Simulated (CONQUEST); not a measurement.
## Be2C under changes of volume

One of the cells (6.765 Å³/atom); the others are scaled copies at fixed shape and fractional positions:

```
C Be
1.0
     3.06177    0.00000    0.00000
     0.00000    3.06177    0.00000
     0.00000    0.00000    4.33000
C Be
2 4
Direct
  0.00000 0.00000 0.00000
  0.50000 0.50000 0.50000
  0.00000 0.50000 0.25000
  0.50000 0.00000 0.75000
  0.00000 0.50000 0.75000
  0.50000 0.00000 0.25000
```

* Program: CONQUEST 1.3
* Functional: LDA
* Potentials or basis: PseudoDojo NC LDA, DZP, grid of 32 × 32 × 48 points
* k mesh: 7 × 7 × 5
* Occupations: fermi-dirac, width 0.05 eV
* Spin: no spin polarisation

```csv
volume (Å³/atom),energy over the lowest point (meV/atom),pressure (GPa),gap on the mesh (eV)
6.359,7.10,8.4,1.37
6.495,1.74,4.6,1.35
6.630,0.00,-0.7,1.33
6.765,2.45,-5.1,1.31
6.901,8.47,-8.9,1.29
7.036,?,?,?
7.171,29.19,-15.1,1.26
```

What does the run at 7.036 Å³/atom give?

Energy over the lowest point 17.65 meV/atom; pressure -12.5 GPa; gap on the mesh 1.27 eV.

Worked out: A Birch-Murnaghan fit of order 3 (a polynomial in V^(-2/3)) to the other rows has its minimum at 6.61 Å³/atom with B0 = V·E''(V) = 222 GPa and B' = 3.4. It gives 17.35 meV/atom at 7.036 Å³/atom, against the run's 17.65, and -dE/dV = -12.4 GPa, against -12.5. A straight line through the other rows of the gap, of slope -0.928 eV per unit of ln V, gives 1.27 eV, against the run's 1.27.

Energies are extrapolated to zero smearing.

Caveats: an odd mesh through Γ misses points on the zone boundary, where band edges often lie; the basis of atomic orbitals isn't converged, which shifts pressures, moduli and gaps; the run breaks the cell's symmetry a little (some runs).

Run times: 7 timed runs behind this (LDA equation of state) took 54 to 73 s of wall time each (median 61 s), on one thread of Intel Xeon Platinum 8488C (Sapphire Rapids). Launch command: `OMP_NUM_THREADS=1 Conquest`. The hosts were shared, so the times are rough.
